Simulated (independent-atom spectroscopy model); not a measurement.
# Microprobe k-ratios of LiBC

Material: LiBC, density 2.183 g/cm³ (from a DFT-relaxed cell). k-ratios are calculated against notional pure-element standards by Monte Carlo with 8000 tracks; absorption is included, secondary fluorescence is not, and H to Be give no line. Absorption of lines under 1 keV comes from tables that are poor there, so their k-ratios are uncertain by tens of per cent; lines near an edge of the matrix are ill-defined too.

Beam 15 keV at normal incidence, take-off angle 40°.

| line | mass share (%) | k-ratio | k / mass fraction | escaping fraction | mean depth (nm) |
| --- | --- | --- | --- | --- | --- |
| B Kα | 36.3 | 0.108 | 0.30 | 0.09 | 1100 |
| C Kα | 40.4 | 0.0541 | 0.13 | 0.06 | 1100 |

Run: 0.52 s of CPU time on 1 thread of Intel(R) Xeon(R) Processor @ 2.60GHz (shared host), peak memory 0.87 GiB. The time includes the standards where they had not yet been cached.
